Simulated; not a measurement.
InGaP2 as a strained film

Level of theory: DFT PBEsol, scalar-relativistic, plane waves, PAW. (420 eV cutoff, 12×12×2 k-mesh, Gaussian smearing of 0.02 eV, no spin polarisation)

Starting point, cell and atoms relaxed:

```yaml
crystal:
  lattice:
    - [3.99900, 0.00000, 0.00000]
    - [-1.99950, 3.46324, 0.00000]
    - [0.00000, 0.00000, 19.68561]
  atoms:
    - { symbol: In, position: [0.33333, 0.66667, 0.16595] }
    - { symbol: In, position: [0.00000, 0.00000, 0.49929] }
    - { symbol: In, position: [0.66667, 0.33333, 0.83262] }
    - { symbol: Ga, position: [0.66667, 0.33333, 0.33327] }
    - { symbol: Ga, position: [0.33333, 0.66667, 0.66660] }
    - { symbol: Ga, position: [0.00000, 0.00000, 0.99994] }
    - { symbol: P, position: [0.66667, 0.33333, 0.21397] }
    - { symbol: P, position: [0.33333, 0.66667, 0.03681] }
    - { symbol: P, position: [0.33333, 0.66667, 0.54730] }
    - { symbol: P, position: [0.00000, 0.00000, 0.37014] }
    - { symbol: P, position: [0.00000, 0.00000, 0.88064] }
    - { symbol: P, position: [0.66667, 0.33333, 0.70347] }
```

The a-b plane is strained alike in both directions, as on a substrate, while c and the atoms relax within the symmetry that the strain leaves. Stress is positive in compression; energies are free energies at the smearing used, per atom.

```csv
strain (%),c (Å),σ in plane (GPa),ΔE (meV/atom)
-3.0,20.0136,5.11,20.87
-2.0,19.9012,3.30,9.10
-1.0,19.7912,1.60,2.23
+0.0,19.6856,-0.01,0.00
+1.0,19.5806,-1.50,2.16
+2.0,19.4795,-2.89,8.45
+3.0,19.3813,-4.17,18.60
```

Problem. Get the biaxial modulus twice, from the stresses and from the energies of the innermost pair.

Solution. From stress: M = −Δσ/Δε = (1.60 − (-1.50)) / 0.020 = 155 GPa. Two in-plane directions each store σε/2, so the energy density is Mε²: M = (mean ΔE)/(V ε²) = 2.19 meV / (22.720 Å³ × 0.010²) × 0.16022 GPa Å³/meV = 155 GPa. The two agree.

Problem. How well does Mε², with M from the stresses, predict the outermost points?

Solution. 19.8 meV predicted against 20.9 computed at -3.0 %; 19.8 meV predicted against 18.6 computed at +3.0 %. Compression costs more than stretching, the usual sign of bonds that stiffen as they shorten.

Problem. How does c respond, and up to what thickness can a film with 1 % or 2 % misfit stay coherent on a thick substrate?

Solution. c answers with ε_c = −0.53 ε. In an isotropic solid that ratio is 2ν/(1 − ν), so ν = r/(2 + r) = 0.21. A film of thickness h stores Mε²h per area, 15.5 mJ/m² per nm at 1 %. The Matthews–Blakeslee balance for pure edge misfit dislocations, h = b/(8πf(1 + ν)) × (ln(h/b) + 1), with b taken as the in-plane vector a = 4.00 Å, solved by iteration, gives 4.5 nm at f = 1 % and 1.5 nm at 2 %. This is an isotropic estimate in which the moduli cancel; the real Burgers vector, glide system, anisotropy and slow kinetics can shift it by a factor of a few, mostly upward.

Cost: 14 of the runs behind this (inputs of 12 atoms) needed 22 s to 2 min of wall time each (median 91 s), on one thread of AMD EPYC 9R45 (Zen 5). For example: PBEsol single point, 22 s; PBEsol cell relaxation (6 runs), 1.8 to 2 min each. Launch command: `dft run input.yaml --threads 1 --pin off --max-ram 2560MiB --backend cpu --events-out ev --progress --plain --runs-dir out`. The times give a sense of scale, and aren't a controlled comparison. The hosts were shared, and the program was a development build.
